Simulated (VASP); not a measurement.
# Si (a cell with a defect) in VASP: further runs, part 2 of 2

VASP 6.6.1. Earlier steps stand in the parts before.

## Step 4: Relaxation of the atoms, PBEsol, collinear spin, ferromagnetic start

Contents of INCAR:

```
SYSTEM = Si
  PREC = Accurate
  ENCUT = 350
  EDIFF = 1E-5
  ISMEAR = 0
  SIGMA = 0.03
  LREAL = Auto
  LASPH = .TRUE.
  NELM = 120
  ALGO = Normal
  ISIF = 2
  LWAVE = .FALSE.
  LCHARG = .FALSE.
  ISPIN = 2
  MAGMOM = 0 0 0 0 0 0 0 0 0 0 0 0.75 0.75 0.75 0 0 0 0 0 0.75 0 0 0
  LORBIT = 11
  GGA = PS
  IBRION = 2
  NSW = 40
  EDIFFG = -0.03
  NELECT = 91.0
  KPAR = 4
```

Contents of KPOINTS:

```
Automatic mesh
0
G
  2 3 3
  0 0 0
```

Contents of POSCAR:

```
Si
1.0
    0.0000000000      8.1555000000      8.1555000000
    5.4370000000      0.0000000000      5.4370000000
    5.4370000000      5.4370000000      0.0000000000
Si
23
Direct
    0.0000000000      0.0000000000      0.5000000000
    0.0000000000      0.5000000000      0.0000000000
    0.0000000000      0.5000000000      0.5000000000
    0.3333330000      0.0000000000      0.0000000000
    0.3333330000      0.0000000000      0.5000000000
    0.3333330000      0.5000000000      0.0000000000
    0.3333330000      0.5000000000      0.5000000000
    0.6666670000      0.0000000000      0.0000000000
    0.6666670000      0.0000000000      0.5000000000
    0.6666670000      0.5000000000      0.0000000000
    0.6666670000      0.5000000000      0.5000000000
    0.0833333333      0.1250000000      0.1250000000
    0.0833333333      0.1250000000      0.6250000000
    0.0833333333      0.6250000000      0.1250000000
    0.0833333333      0.6250000000      0.6250000000
    0.4166663333      0.1250000000      0.1250000000
    0.4166663333      0.1250000000      0.6250000000
    0.4166663333      0.6250000000      0.1250000000
    0.4166663333      0.6250000000      0.6250000000
    0.7500003333      0.1250000000      0.1250000000
    0.7500003333      0.1250000000      0.6250000000
    0.7500003333      0.6250000000      0.1250000000
    0.7500003333      0.6250000000      0.6250000000
```

Potentials or basis: VASP PAW PBE potentials, release 64 (Si).

Launch:

```sh
cat potpaw_PBE.64/Si/POTCAR > POTCAR
mpirun -np 4 vasp_std > vasp.out
```

OUTCAR:

```text
SYSTEM = Si
   PREC = Accurate
   ENCUT = 350
   EDIFF = 1E-5
   ISMEAR = 0
   LREAL = Auto
   LASPH = .TRUE.
   NELM = 120
   ISIF = 2
   ISPIN = 2
   LORBIT = 11
   GGA = PS
   IBRION = 2
   NSW = 40
   EDIFFG = -0.03
   NELECT = 91.0

 ion  position               nearest neighbor table
   1  0.000  0.000  0.500-  21 2.35  13 2.35  15 2.35  12 2.35
   2  0.000  0.500  0.000-  22 2.35  14 2.35  12 2.35  15 2.35
   3  0.000  0.500  0.500-  23 2.35  15 2.35  13 2.35  14 2.35
   4  0.333  0.000  0.000-  12 2.35  16 2.35  18 2.35  17 2.35
   5  0.333  0.000  0.500-  13 2.35  17 2.35  19 2.35  16 2.35
   6  0.333  0.500  0.000-  14 2.35  18 2.35  16 2.35  19 2.35
   7  0.333  0.500  0.500-  15 2.35  19 2.35  17 2.35  18 2.35
   8  0.667  0.000  0.000-  20 2.35  21 2.35  22 2.35  16 2.35
   9  0.667  0.000  0.500-  21 2.35  20 2.35  23 2.35  17 2.35
  10  0.667  0.500  0.000-  22 2.35  20 2.35  23 2.35  18 2.35
  11  0.667  0.500  0.500-  23 2.35  22 2.35  21 2.35  19 2.35
  12  0.083  0.125  0.125-   4 2.35   2 2.35   1 2.35
  13  0.083  0.125  0.625-   5 2.35   1 2.35   3 2.35
  14  0.083  0.625  0.125-   6 2.35   2 2.35   3 2.35
  15  0.083  0.625  0.625-   7 2.35   3 2.35   1 2.35   2 2.35
  16  0.417  0.125  0.125-   4 2.35   6 2.35   5 2.35   8 2.35
  17  0.417  0.125  0.625-   5 2.35   7 2.35   4 2.35   9 2.35
  18  0.417  0.625  0.125-   6 2.35   4 2.35   7 2.35  10 2.35
  19  0.417  0.625  0.625-   7 2.35   5 2.35   6 2.35  11 2.35
  20  0.750  0.125  0.125-   8 2.35   9 2.35  10 2.35
  21  0.750  0.125  0.625-   1 2.35   9 2.35   8 2.35  11 2.35
  22  0.750  0.625  0.125-   2 2.35  10 2.35   8 2.35  11 2.35
  23  0.750  0.625  0.625-   3 2.35  11 2.35  10 2.35   9 2.35

  LATTYP: Found a face centered orthorhombic cell.
 ALAT       =     7.6890791386
 B/A-ratio  =     1.7320508076
 C/A-ratio  =     2.4494897428

  Lattice vectors:

 A1 = (   0.0000000000,   8.1555000000,   8.1555000000)
 A2 = (  -5.4370000000,   2.7185000000,   8.1555000000)
 A3 = (   5.4370000000,   0.0000000000,   5.4370000000)

Analysis of symmetry for initial positions (statically):
=====================================================================
 Subroutine PRICEL returns:
 Original cell was already a primitive cell.

 Routine SETGRP: Setting up the symmetry group for a
 face centered orthorhombic supercell.

 Subroutine GETGRP returns: Found  2 space group operations
 (whereof  2 operations were pure point group operations)
 out of a pool of  8 trial point group operations.

The static configuration has the point symmetry C_1h.

Analysis of symmetry for dynamics (positions and initial velocities):
=====================================================================
 Subroutine PRICEL returns:
 Original cell was already a primitive cell.

 Routine SETGRP: Setting up the symmetry group for a
 face centered orthorhombic supercell.

 Subroutine GETGRP returns: Found  2 space group operations
 (whereof  2 operations were pure point group operations)
 out of a pool of  8 trial point group operations.

The dynamic configuration has the point symmetry C_1h.

[... 160 lines left out ...]
     AMIX_MAG =   1.60;   BMIX_MAG =  1.00
  volume/ion in A,a.u.               =      20.96       141.47
  Fermi-wavevector in a.u.,A,eV,Ry     =   0.939050  1.774548 11.997829  0.881816
  Thomas-Fermi vector in A             =   2.066324
   LORBIT       =     11    0 simple, 1 ext, 2 COOP (PROOUT), +10 PAW based schemes
   GGA     = PS    functional components
   LHFCALC =     F    Hartree Fock is set to
   AEXX    =    0.0000 exact exchange contribution
   IVDW    =     0    specifies the selected vdW correction
   LEPSILON=     F    determine dielectric tensor
   LRPA    =     F    only Hartree local field effects (RPA)
 conjugate gradient relaxation of ions
 spin polarized calculation
 Gauss-broadening in eV      SIGMA  =   0.03
  energy-cutoff  :      350.00
  volume of cell :      482.17
 maximum number of plane-waves:      7219
   NGX = 35   NGY = 23   NGZ = 23

--------------------------------------- Ionic step        1  -------------------------------------------

 number of electron      90.9999991 magnetization       0.1651454

 Free energy of the ion-electron system (eV)
  ---------------------------------------------------
  ext. energy  EPLUGINS =         0.00000000
  ---------------------------------------------------
  free energy    TOTEN  =      -133.86746918 eV

  energy without entropy =     -133.86389921  energy(sigma->0) =     -133.86568420

------------------------ aborting loop because EDIFF is reached ----------------------------------------

  FORCE on cell =-STRESS in cart. coord.  units (eV):
  Direction    XX          YY          ZZ          XY          YZ          ZX
  --------------------------------------------------------------------------------------
  -------------------------------------------------------------------------------------
  Total      -13.8732941    -12.3186190    -12.3186190      0.5937425      0.2669484      0.5937425
  in kB      -46.0989383    -40.9329790    -40.9329790      1.9729200      0.8870306      1.9729200
  external PRESSURE =     -42.6549655 kB  Pullay stress =       0.0000000 kB
[... 152 lines left out ...]
  FREE ENERGIE OF THE ION-ELECTRON SYSTEM (eV)
  ---------------------------------------------------
  free  energy   TOTEN  =      -133.9231065196 eV

  energy  without entropy=     -133.9221823249  energy(sigma->0) =     -133.92264442

[... ionic steps 4 to 22 ...]

--------------------------------------- Ionic step       23  -------------------------------------------

 number of electron      90.9999997 magnetization       0.0000000

 number of electron      90.9999997 magnetization      -0.0000000
[... 115 lines left out ...]
 number of electron      90.9999997 magnetization      -0.0000000

 number of electron      90.9999997 magnetization       0.0000000

 Free energy of the ion-electron system (eV)
  ---------------------------------------------------
  ext. energy  EPLUGINS =         0.00000000
  ---------------------------------------------------
  free energy    TOTEN  =      -134.04142987 eV

  energy without entropy =     -134.04046593  energy(sigma->0) =     -134.04094790

 E-fermi :   5.1720     XC(G=0):  -9.3165

 val. band max:        5.1459426371   @ k =   0.5000   0.0000   0.0000
 cond. band min:       5.2059812188   @ k =   0.0000   0.3333   0.3333
 fundamental gap:      0.0600385818
 Fermi energy:         5.1720243173

 spin component 1

 k-point     1 :       0.0000    0.0000    0.0000
  band No.  band energies     occupation
      1      -6.5521      1.00000
      2      -5.2282      1.00000
      3      -5.1980      1.00000
      4      -4.3109      1.00000
      5      -4.2619      1.00000
      6      -4.1190      1.00000
[... 469 lines left out ...]
     56       8.4342      0.00000
     57       8.5464      0.00000
 Fermi energy:         5.1720243173

 spin component 2

 k-point     1 :       0.0000    0.0000    0.0000
  band No.  band energies     occupation
      1      -6.5521      1.00000
      2      -5.2282      1.00000
      3      -5.1980      1.00000
      4      -4.3109      1.00000
      5      -4.2619      1.00000
      6      -4.1190      1.00000
[... 469 lines left out ...]
     56       8.4342      0.00000
     57       8.5464      0.00000
 [bands above 57 left out]

------------------------ aborting loop because EDIFF is reached ----------------------------------------

  FORCE on cell =-STRESS in cart. coord.  units (eV):
  Direction    XX          YY          ZZ          XY          YZ          ZX
  --------------------------------------------------------------------------------------
  -------------------------------------------------------------------------------------
  Total      -11.4165602    -10.2036218    -10.2036218      0.7844382     -0.0984550      0.7844381
  in kB      -37.9355687    -33.9051509    -33.9051509      2.6065740     -0.3271515      2.6065738
  external PRESSURE =     -35.2486235 kB  Pullay stress =       0.0000000 kB
[... 38 lines left out ...]
  FREE ENERGIE OF THE ION-ELECTRON SYSTEM (eV)
  ---------------------------------------------------
  free  energy   TOTEN  =      -134.0414298688 eV

  energy  without entropy=     -134.0404659277  energy(sigma->0) =     -134.04094790

 reached required accuracy - stopping structural energy minimisation

 total charge

# of ion       s       p       d       tot
------------------------------------------
    1        0.754   0.928   0.000   1.683
    2        0.754   0.928   0.000   1.683
    3        0.754   0.933   0.000   1.687
    4        0.754   0.916   0.000   1.670
    5        0.750   0.931   0.000   1.681
    6        0.750   0.931   0.000   1.681
[... 15 lines left out ...]
   22        0.751   0.936   0.000   1.687
   23        0.750   0.939   0.000   1.689
--------------------------------------------------
tot         17.472  20.920   0.000  38.392

 magnetization (x)

# of ion       s       p       d       tot
------------------------------------------
    1       -0.000  -0.000   0.000  -0.000
    2       -0.000  -0.000   0.000  -0.000
    3        0.000  -0.000   0.000  -0.000
    4        0.000  -0.000   0.000  -0.000
    5        0.000   0.000   0.000   0.000
    6        0.000   0.000   0.000   0.000
[... 15 lines left out ...]
   22        0.000   0.000   0.000   0.000
   23       -0.000  -0.000   0.000  -0.000
--------------------------------------------------
tot          0.000  -0.000   0.000  -0.000
```

Run time: 10 min. Hardware: 4 MPI ranks of Intel Xeon 6975P-C (Granite Rapids), shared host; peak memory 0.63 GiB.

What came out:

| Quantity | Value |
| --- | --- |
| Free energy | -134.0414 eV |
| Energy gained by relaxing | 7.6 meV/atom |
| Ionic steps | 25 |
| Largest force after relaxing | 0.028 eV/Å |
| Band gap on the k mesh | none (metal or under the smearing width) |
| Net moment | 0.00 μB per cell |
| Valence electrons inside the program's atomic spheres | Si 1.68, 1.69, 1.67, 1.62, 1.66 |

Forces in eV/Å, atoms in the order of the input:
```
Si  -0.009 -0.002 -0.007
Si  -0.009 -0.007 -0.002
Si   0.009 -0.004 -0.004
Si   0.008 -0.005 -0.005
Si  -0.001  0.009  0.000
Si  -0.001  0.000  0.009
Si  -0.016  0.003  0.003
Si   0.017 -0.011 -0.011
Si  -0.009  0.000  0.004
Si  -0.009  0.004  0.000
Si   0.004  0.004  0.004
Si   0.020  0.004  0.004
Si  -0.003 -0.023  0.016
Si  -0.003  0.016 -0.023
Si  -0.014  0.000  0.000
Si  -0.001  0.005  0.005
Si   0.006 -0.001  0.000
Si   0.006  0.000 -0.001
Si  -0.002 -0.001 -0.001
Si   0.002  0.001  0.001
Si   0.003  0.006 -0.001
Si   0.003 -0.001  0.006
Si   0.002  0.003  0.003
```

Step by step:
```
step  energy change (eV)  largest force (eV/Å)  pressure (GPa)
   1              0.0000                0.5573           -4.27
   2             -0.0451                0.2120           -4.24
   3             -0.0556                0.2192           -4.20
   4             -0.0719                0.1802           -4.16
   5             -0.0776                0.1876           -4.12
   6             -0.0932                0.1748           -4.06
   7             -0.1055                0.2248           -3.95
   8             -0.1159                0.1782           -3.92
   9             -0.1333                0.1576           -3.84
  10             -0.1345                0.1767           -3.82
  11             -0.1422                0.1376           -3.82
  12             -0.1448                0.1344           -3.81
  13             -0.1516                0.1269           -3.81
  14             -0.1558                0.1269           -3.81
  15             -0.1626                0.0912           -3.80
  16             -0.1643                0.1195           -3.80
  17             -0.1677                0.0653           -3.78
  18             -0.1677                0.0642           -3.78
  19             -0.1692                0.0613           -3.75
  20             -0.1693                0.0685           -3.74
  21             -0.1707                0.0495           -3.70
  22             -0.1718                0.0645           -3.63
  23             -0.1731                0.0343           -3.59
  24             -0.1734                0.0378           -3.55
  25             -0.1740                0.0278           -3.52
```

Final structure:
```cif
data_structure
_symmetry_space_group_name_H-M 'P 1'
_symmetry_Int_Tables_number 1
_cell_length_a 11.5336
_cell_length_b 7.6891
_cell_length_c 7.6891
_cell_angle_alpha 60.000
_cell_angle_beta 60.000
_cell_angle_gamma 60.000
_cell_volume 482.17
loop_
_atom_site_label
_atom_site_type_symbol
_atom_site_fract_x
_atom_site_fract_y
_atom_site_fract_z
_atom_site_occupancy
Si1 Si 0.98937 0.99698 0.50675 1
Si2 Si 0.98937 0.50675 0.99698 1
Si3 Si 0.98697 0.51103 0.51103 1
Si4 Si 0.34212 0.99683 0.99683 1
Si5 Si 0.33347 0.00132 0.49973 1
Si6 Si 0.33347 0.49973 0.00132 1
Si7 Si 0.33260 0.50064 0.50064 1
Si8 Si 0.67705 0.99991 0.99991 1
Si9 Si 0.66894 0.00392 0.48813 1
Si10 Si 0.66894 0.48813 0.00392 1
Si11 Si 0.66240 0.50225 0.50225 1
Si12 Si 0.09318 0.14074 0.14074 1
Si13 Si 0.08625 0.14533 0.57977 1
Si14 Si 0.08625 0.57977 0.14533 1
Si15 Si 0.08418 0.62436 0.62436 1
Si16 Si 0.42331 0.12453 0.12453 1
Si17 Si 0.41712 0.12793 0.62153 1
Si18 Si 0.41712 0.62153 0.12793 1
Si19 Si 0.41226 0.62731 0.62731 1
Si20 Si 0.77445 0.11314 0.11314 1
Si21 Si 0.74105 0.12873 0.62779 1
Si22 Si 0.74105 0.62779 0.12873 1
Si23 Si 0.73906 0.63135 0.63135 1
```

Levels at points of the mesh, in eV from the Fermi level:
Spin up:
```
           k point  band 43  band 44  band 45  band 46  band 47  band 48
(0.00, 0.00, 0.00)    -0.54    -0.17    -0.16     0.58     0.90     1.08
(0.50, 0.00, 0.00)    -0.72    -0.26    -0.24    -0.03     0.87     0.92
```
Spin down:
| k point | band 42 | band 43 | band 44 | band 45 | band 46 | band 47 | band 48 | band 49 |
| --- | --- | --- | --- | --- | --- | --- | --- | --- |
| (0.00, 0.00, 0.00) | -0.80 | -0.54 | -0.17 | -0.16 | 0.58 | 0.90 | 1.08 | 1.14 |
| (0.50, 0.00, 0.00) | -0.75 | -0.72 | -0.26 | -0.24 | -0.03 | 0.87 | 0.92 | 0.96 |

Caveat: the cell is charged against a uniform background, so pressure and absolute levels hang on convention; the PAW data sets were made with another functional, which shifts forces and pressure a little.

## Step 5: Overview

```csv
task,fixed moment (μB),cell,moment (μB),largest force (eV/Å)
single point,3,as given,3.00,0.22
single point,1,as given,1.00,0.45
relaxation of the atoms,-,atoms relaxed,0.00,0.03
```

Alike in all rows: level PBEsol; potentials or basis VASP PAW PBE potentials, release 64 (Si); spin collinear, ferromagnetic start; k mesh 2 × 3 × 3; cutoff (eV) 350; smearing gaussian 0.03 eV.

Caveats: the cell is charged against a uniform background, so pressure and absolute levels hang on convention; the PAW data sets were made with another functional, which shifts forces and pressure a little; the cell was measured hot, at 618 K (some runs); the total moment is fixed, so each spin has its own Fermi level (some runs).

Absolute energies hang on the potentials; compare differences alone.
